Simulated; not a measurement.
**Two inputs for K₂PdC₄S₄N₄**

Cell: a COD entry, its atoms then relaxed with PBE in this cell.

Space group P2_1/c (No. 14); a = 4.2800, b = 12.9000, c = 11.1100 Å, β = 98.20°.

```csv
site,Wyckoff,site symmetry,x,y,z
K,4e,1,0.7205,0.8569,0.5322
Pd,2a,-1,0.0000,0.0000,0.0000
C7,4e,1,0.0328,0.9246,0.2768
C11,4e,1,0.2342,0.8431,0.7979
S15,4e,1,0.1444,0.8359,0.9384
S19,4e,1,0.7815,0.9067,0.1503
N23,4e,1,0.2975,0.8431,0.6983
N27,4e,1,0.1928,0.9338,0.3718
```

One atom of each set is listed.

Reference run. Method: Kohn–Sham DFT, PBE, plane waves and PAW, scalar-relativistic, 420 eV cutoff, Γ-centred 7×3×3 k-points, Fermi–Dirac smearing 0.02 eV.

Problem. The input is changed as follows: `hamiltonian.xc`: pbe → lda; `hamiltonian.hubbard`: not typed → {sites: [{species: Pd, l: d, u_eff: 3.0}], double_counting: fll}. What happens to V_zz (10²¹ V/m²) and η?

Solution. 

```csv
site,V_zz reference,η reference,V_zz changed,η changed
K,-1.21,0.77,-1.19,0.79
Pd,-9.90,0.35,-9.03,0.35
C7,-2.92,0.05,-3.05,0.06
C11,-2.74,0.09,-2.86,0.08
S15,21.0,0.71,20.5,0.74
S19,20.6,0.88,20.1,0.92
N23,-5.69,0.49,-5.92,0.47
N27,-5.22,0.57,-5.47,0.55
```

The largest change of V_zz is on Pd, from -9.90 to -9.03. In per cent, |V_zz| changes by -2 on K, -9 on Pd, +4 to +5 on C, -3 on S, +4 to +5 on N (all sites that start above 0.5). At these positions, which the reference run relaxed to, the changed run has forces up to 0.6 eV/Å, so its atoms aren't at their own equilibrium. Its pressure is -3 GPa, against 1 GPa in the reference run.

On the reference run: Without spin–orbit coupling (the program notes it for Pd) the gradients can shift by some per cent, and by up to a factor of two, as the program warns. With these PAW files V_zz is typically within 2 to 3 % of all-electron values, but misses above 10 % occur on Pd. The database positions were far from equilibrium, so the relaxed structure may not be the compound's real one.

Cost: of two timed runs behind this (inputs of 30 atoms), the shorter needed 4.2 min of wall time and the longer 13 min, on one thread of Arm Neoverse V2. Launch command: `dft run input.yaml --threads 1 --pin off --max-ram 3072MiB --backend cpu --events-out ev --progress --plain --runs-dir out`. The hosts were shared, and the program was a development build.
